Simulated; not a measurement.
## What DFT gives for BaSi

```
Ba Si
1.0
     4.99376    0.00000    0.00000
     2.49688   -5.92389    0.00000
     0.00000    0.00000   -4.10287
Ba Si
2 2
Cartesian
  2.4969 -4.2652 -3.0772
  4.9938 -1.6587 -1.0257
  2.4969 -0.7346 -3.0772
  4.9938 -5.1893 -1.0257
```

Single point with r2SCAN, no spin polarisation. Cutoff 500 eV, PAW datasets, 7×7×8 Γ-centred k mesh, fermi-dirac filling (width 0.1 eV).

Problem. Metal or insulator?

Solution. It is a metal, with about 0.68 states/eV a cell as the mean within 0.25 eV of the Fermi level.

Problem. How is the charge shared?

Solution. Bader charges in e: Ba +1.10, Si -1.10. In the mean Ba gives up most and Si takes most.

Problem. What is the formation energy?

Solution. -0.52 eV an atom against the elements' usual phases (free molecules for gases, crystals otherwise, with no correction for O₂ or N₂), so it is bound against them; other compounds may still compete. Relaxing would lower it.

Problem. Is the cell too large or too small?

Solution. The pressure is 1.6 GPa (compression positive), so with the atoms held at these fractions the cell would first expand. The principal stresses 1.2, 1.4, 2.2 GPa differ, so its shape would change too.

Problem. Which atom feels the largest force, and which way?

Solution. The largest is on Si3 (and as large on other atoms): 0.52 eV/Å, components (0.00, 0.52, 0.00). It makes 54° with the line to a nearest neighbour, Si4 at 2.52 Å.

Origin: a database entry at a rescaled volume.

Time and hardware: the run behind this (4 atoms in its input) took 2.1 min of wall time on one thread (processor not recorded). The program was a development build.
